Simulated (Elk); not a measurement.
# Band structure of ScRu

```
Sc Ru
1.0
     3.19853    0.00000    0.00000
     0.00000    3.19853    0.00000
     0.00000    0.00000    3.19853
Sc Ru
1 1
Direct
  0.50000 0.50000 0.50000
  0.00000 0.00000 0.00000
```

Atom numbers follow the list: Sc1, Ru2.

Structure from Materials Project entry mp-30867 (possibly hypothetical), not relaxed further.

Spin polarisation is left out, and whether a magnetic state lies lower isn't shown here.

Theory: Elk 11.2.3 with local patches, DFT, PBE, all-electron APW+lo, Dirac cores, scalar-relativistic bands with second-variational spin-orbit coupling.

Sampling and basis: a Γ-centred 9×9×9 k mesh, Fermi–Dirac smearing of 0.0272 eV, R·Kmax = 8 on the mean sphere radius, lmax = 10, no spin polarisation; no run of a second program bears this one out, and levels, gaps and moments can depend on Elk's basis and start; second-variational spin–orbit splittings of p shells run somewhat low.

Points in fractions of the reciprocal vectors of this cell: Γ (0, 0, 0), X (0, 0.5, 0), M (0.5, 0.5, 0), R (0.5, 0.5, 0.5). The path joins them by straight lines in the order Γ–X–M–Γ–R–X–R–M; legs that retrace an earlier one aren't tabulated. Energies are in eV from the Fermi level.

Q: Is there a gap?

A: none: bands cross the Fermi level, a metal.

Q: List the levels between -14 and 8 eV at the symmetry points.

A: 
Γ: -5.84 (×2), -3.45 (×4), -0.42 (×4), -0.24 (×2), 3.12 (×4), 5.15 (×4), 5.22 (×2)
X: -3.09 (×2), -2.21 (×2), -1.89 (×2), -0.78 (×2), -0.65 (×2), 0.28 (×2), 0.97 (×2), 2.31 (×2), 2.59 (×2), 2.65 (×2), 4.18 (×2), 5.74 (×2)
M: -3.46 (×2), -3.42 (×2), -1.76 (×2), -1.67 (×2), 1.14 (×2), 1.99 (×2), 2.00 (×2), 2.18 (×2), 3.64 (×2), 5.17 (×2), 5.37 (×2), 5.41 (×2)
R: -2.13 (×4), -2.02 (×2), -0.12 (×2), 0.10 (×4), 1.21 (×4), 5.25 (×4)

Cost: the Elk run behind this (2 atoms in its input) needed 2.6 min on one thread (processor not recorded). The command was `OMP_NUM_THREADS=1 elk`.
